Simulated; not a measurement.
SrMoO4: Gd on a Sr site

Level of theory: PBEsol+U (Gd 6 eV), collinear spin, scalar-relativistic; plane waves to 420 eV (PAW set soft_2), k-mesh 2×2×2 shifted by half a step. The host itself was relaxed with PBEsol.

The relaxed host crystal (Kohn–Sham gap 3.72 eV over the whole zone):

```
CELL_PARAMETERS angstrom
-2.69113 2.69113 5.94967
2.69113 -2.69113 5.94967
2.69113 2.69113 -5.94967
ATOMIC_POSITIONS crystal
Sr 0.00000 0.00000 0.00000
Sr 0.75000 0.25000 0.50000
Mo 0.50000 0.50000 0.00000
Mo 0.25000 0.75000 0.50000
O 0.02805 0.43069 0.12323
O 0.44254 0.34518 0.62323
O 0.09518 0.97195 0.40264
O 0.56931 0.69254 0.59736
O 0.18069 0.55746 0.90264
O 0.72195 0.81931 0.37677
O 0.30746 0.90482 0.87677
O 0.65482 0.27805 0.09736
```

Supercell of 24 atoms, rows of the matrix [[0,0,-1],[-1,-1,-1],[-1,1,0]] times the cell vectors; Gd on a Sr site at (0.000, 0.000, 0.000) in fractions of the cell above. Atoms are relaxed at the host's cell; charged cells sit in a uniform background. The cell loses 1 of its 4 Sr, so this is a heavily doped crystal.

Task: How does the lattice relax around the defect, and where do the electrons go?

Result: Distances from the Gd atom (Å), by shell of the perfect crystal:

```
shell      perfect crystal            charge +1             charge 0
  8 O  2.58 (2.56 to 2.59)  2.47 (2.46 to 2.49)  2.46 (2.43 to 2.48)
```

```json
{"charge": "+1", "moment of the cell (μB)": "7.00", "moment on Gd (μB)": "6.91", "4f electrons on Gd": "7.0", "gap of the cell on the mesh (eV)": "3.70", "carriers": "none in the bands"}
{"charge": "0", "moment of the cell (μB)": "8.00", "moment on Gd (μB)": "6.92", "4f electrons on Gd": "7.0", "gap of the cell on the mesh (eV)": "0.00", "carriers": "in a band of the host or near its edge"}
```

On this mesh the host's own supercell has a gap of 3.91 eV.

The moment on Gd matches Gd3+ (4f7) at charge +1. At charge 0 the moment on Gd stays as at +1, so the added electron isn't in its 4f shell. At charge 0 a carrier lies in a band of the host or at its edge (levels aligned by the semicore states), so it isn't shown to be bound to the defect (semilocal functionals spread carriers too far and can miss a bound one), and no level is taken from that state.

No formation energy is given, since the elements' reference energies were found without the U used here.

No transition between neighbouring charges can be given. Lowest charge for a Fermi level at the valence band top: +1, at mid gap: +1 (among the charges +1, 0).

Relaxed cell at charge +1:

```
SrMoO4 Gd_Sr charge 1
1.0
    -2.6911   -2.6911    5.9497
    -2.6911   -2.6911   -5.9497
     5.3823   -5.3823    0.0000
Gd Sr Mo O
1 3 4 16
Direct
  0.5011 0.4989 0.5000
  0.9990 0.0010 0.0000
  0.4996 0.9992 0.2496
  0.0008 0.5004 0.7504
  0.9983 0.0017 0.5000
  0.5023 0.4977 0.0000
  0.4979 0.9982 0.7410
  0.0018 0.5021 0.2590
  0.6026 0.2695 0.6836
  0.1033 0.7719 0.2113
  0.2734 0.1253 0.4524
  0.7716 0.6006 0.9547
  0.6238 0.9645 0.9317
  0.1492 0.4750 0.4414
  0.5250 0.8508 0.5586
  0.0355 0.3762 0.0683
  0.9578 0.1292 0.6858
  0.4755 0.6221 0.1989
  0.8747 0.7266 0.5476
  0.3994 0.2284 0.0453
  0.2281 0.8967 0.7887
  0.7305 0.3974 0.3164
  0.8708 0.0422 0.3142
  0.3779 0.5245 0.8011
```

Caveats: open f or d shells may hold a state above the lowest; at charge 0: bands were filled unevenly over the k points at some point of the run; semilocal functionals make gaps too small, which shifts levels too; small supercell, so energies and levels can be off by tenths of an eV; the atoms kept the symmetry of the start, so a distorted state could lie lower.

Time and hardware: 6 of the runs behind this took 2.4 s to 5.4 min of wall time each (median 36 s), on 8 threads of Arm Neoverse V1. Of these: PBEsol single point (24 atoms), 2.4 s; PBEsol cell relaxation (12 atoms), 24 s; PBEsol+U relaxation (2 runs, 24 atoms), 48 to 51 s each; PBEsol phonon run, 5.4 min. Launch command: `dft run input.yaml --threads 8 --pin off --max-ram 14336MiB --backend cpu --events-out ev --progress --plain --runs-dir out`. This isn't a like-for-like benchmark. The machines were shared, and the program was a development build.
